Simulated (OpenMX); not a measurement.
The system is CuO (Tenorite).

```
Cu O
1.0
     2.34185   -1.71130    0.00000
     2.34185    1.71130    0.00000
    -0.85003    0.00000    5.05787
Cu O
2 2
Direct
  0.50000 0.00000 0.50000
  0.00000 0.50000 0.00000
  0.41840 0.58160 0.75000
  0.58160 0.41840 0.25000
```

Base run:

```yaml
Program: OpenMX 3.8.5
Functional: PBE
Potentials_or_basis: OpenMX 2013 PBE set, Cu6.0H-s3p2d2, O6.0-s2p2d1, grid cutoff 500 Ry
k_mesh: 7 × 7 × 5
Occupations: fermi-dirac, width 0.05 eV
Spin: no spin polarisation
```

Its results: pressure 8.7 GPa; largest force 0.168 eV/Å.

**Question.** The run is repeated on the same cell with these changes: potentials or basis from OpenMX 2013 PBE set, Cu6.0H-s3p2d2, O6.0-s2p2d1, grid cutoff 500 Ry to OpenMX 2013 PBE set, Cu6.0H-s3p2d2f1, O6.0-s3p2d2, grid cutoff 500 Ry; k mesh from 7 × 7 × 5 to 11 × 11 × 5. What comes out?

**Answer.** Pressure 7.6 GPa; largest force 0.180 eV/Å.

Caveats: the basis of atomic orbitals isn't converged, which shifts pressures, moduli and gaps; the run has no spin polarisation.

Not every run made on this cell is shown here.

Of two timed runs behind this (PBE band structure; inputs of 4 atoms), the shorter took 2.5 min of wall time and the longer 18 min, on one thread of AMD EPYC 9R45 (Zen 5) or Intel Xeon at 2.5 GHz (Skylake/Cascade Lake). Launch command: `openmx CuO.dat -nt 1 > CuO.std`. The hosts were shared with other jobs, which can slow a run.
